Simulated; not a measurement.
## Ga2O3: the effect of functional

The system is Ga2O3.

```
Ga O
1.0
     6.10700   -1.51855    0.00000
     6.10700    1.51855    0.00000
    -1.38599    0.00000    5.63001
Ga O
4 6
Direct
  0.34134 0.34134 0.68598
  0.65866 0.65866 0.31402
  0.90950 0.90950 0.20540
  0.09050 0.09050 0.79460
  0.50410 0.50410 0.74340
  0.49590 0.49590 0.25660
  0.82670 0.82670 0.43680
  0.17330 0.17330 0.56320
  0.83550 0.83550 0.89020
  0.16450 0.16450 0.10980
```

Alike in all runs:

| Item | Value |
| --- | --- |
| Program | unnamed code |
| Task | band structure |
| Potentials or basis | all-electron LAPW, scalar-relativistic |
| Cutoff | 465 eV (chosen from the basis error) |
| Basis error allowed | 0.002 eV/atom |
| k mesh | 9 × 9 × 5 |
| Occupations | fermi-dirac, width 0.05 eV |
| Spin | no spin polarisation |

```csv
functional,gap on the mesh (eV),pressure (GPa),largest force (eV/Å)
PBE,2.45,9.4,0.22
LDA,2.33,-3.7,0.07
PBEsol,?,?,?
r2SCAN,3.10,1.3,0.11
```

**Question.** What does the run with functional PBEsol give?

**Answer.** gap on the mesh 2.35 eV; pressure 2.5 GPa; largest force 0.12 eV/Å.

Wall times with 10 atoms in the input: LDA band structure, 50 s; PBEsol band structure, 53 s; r2SCAN band structure, 54 s; PBE band structure, 54 s. They ran on 8 threads of Intel Xeon Platinum 8488C (Sapphire Rapids). The times give a sense of scale, and aren't a controlled comparison. The hosts were shared, so the times are rough. The program was a development build.
